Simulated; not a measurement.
A run of the program is set up as follows.

Contents of input.yaml:

```yaml
crystal:
  lattice:
    - [1.3535998424, 0.7815012334, 4.2296453483]
    - [-1.3535998424, 0.7815012334, 4.2296453483]
    - [0.0, -1.5630024668, 4.2296453483]
  atoms:
    - { symbol: Pt, position: [0.5, 0.5, 0.5] }
    - { symbol: Ni, position: [0.0, 0.0, 0.0], spin: 1.0 }
hamiltonian:
  xc: pbesol
  pseudopotentials: { kind: paw }
magnetization:
  spin_polarized: true
  initial_magnetization: 1.0
  spin_locking: { lock_magnetization: hard }
kpoints:
  mp_grid: { grid: [10, 10, 10] }
scf:
  occupations: { method: fermi_dirac, width: 0.05 }
  lower_state_search: "off"
output:
  forces: true
  stress: true
  eigenvalues: true
```

Potentials or basis: built-in PAW.

Run with:

```bash
$ dft run input.yaml --threads 2 --pin off --max-ram 5632MiB --backend cpu --events-out ev --progress --plain --runs-dir out
```

(1) Predict the pressure.

Answers

(1) -7.1 GPa.

Caveat: the total moment is fixed, so each spin has its own Fermi level; the PAW data sets come from PBE, with cores solved anew for the run's functional, which leaves a small shift of forces and pressure; the thresholds are loose for stress.

Run time: the PBEsol single point behind this (2 atoms in its input) took 5.1 s of wall time on 2 threads of AMD EPYC 7R13 (Zen 3), with a peak memory of 0.42 GiB. The host was shared with other jobs. The program was a development build.
